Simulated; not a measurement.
Crystal: BiBrO.

```
Bi Br O
1.0
     3.91600    0.00000    0.00000
     0.00000    3.91600    0.00000
     0.00000    0.00000    8.07700
Bi Br O
2 2 2
Direct
  0.50000 0.00000 0.84600
  0.00000 0.50000 0.15400
  0.50000 0.00000 0.34700
  0.00000 0.50000 0.65300
  0.50000 0.50000 0.00000
  0.00000 0.00000 0.00000
```

```yaml
Program: an electronic-structure code
Task: relaxation of cell and atoms
Functional: BLYP
Dispersion: D4
Potentials_or_basis: built-in PAW
Cutoff: "420 eV (not typed: the program's choice for these potentials)"
k_mesh: 7 × 7 × 4
Occupations: fermi-dirac, width 0.05 eV
Spin: no spin polarisation
```

At the start: volume 20.64 Å³/atom.

Where does the relaxation end?

It ends after 8 steps and the volume is 21.21 Å³/atom (+2.8 %); space group P4/nmm (No. 129, to 0.05 Å).

The path:
```csv
step,energy change (eV),largest force (eV/Å),volume (Å³)
1,0.0000,0.5869,123.86
2,-0.0194,0.4463,129.06
3,-0.0424,0.0435,127.69
4,-0.0442,0.0216,126.96
5,-0.0440,0.0015,127.16
6,-0.0503,0.0005,127.16
7,-0.0501,0.0013,127.28
8,-0.0504,0.0013,127.28
```

Final structure:
```cif
data_structure
_symmetry_space_group_name_H-M 'P 1'
_symmetry_Int_Tables_number 1
_cell_length_a 3.9643
_cell_length_b 3.9643
_cell_length_c 8.0988
_cell_angle_alpha 90.000
_cell_angle_beta 90.000
_cell_angle_gamma 90.000
_cell_volume 127.28
loop_
_atom_site_label
_atom_site_type_symbol
_atom_site_fract_x
_atom_site_fract_y
_atom_site_fract_z
_atom_site_occupancy
Bi1 Bi 0.50000 0.00000 0.84343 1
Bi2 Bi 0.00000 0.50000 0.15657 1
Br1 Br 0.50000 0.00000 0.34949 1
Br2 Br 0.00000 0.50000 0.65051 1
O1 O 0.50000 0.50000 0.00000 1
O2 O 0.00000 0.00000 0.00000 1
```

Caveat: the plane-wave basis is chosen anew once the cell has moved, so the energies of steps on either side of that aren't comparable; the PAW data sets come from PBE, with cores solved anew for the run's functional, which leaves a small shift of forces and pressure.

The BLYP+D4 cell relaxation behind this (6 atoms in its input) needed 28 s on 2 threads of Intel Xeon 6975P-C (Granite Rapids), with a peak memory of 0.51 GiB. Launch command: `dft run input.yaml --threads 2 --pin off --max-ram 5632MiB --backend cpu --events-out ev --progress --plain --runs-dir out`. The host was shared with other jobs. The program was a development build.
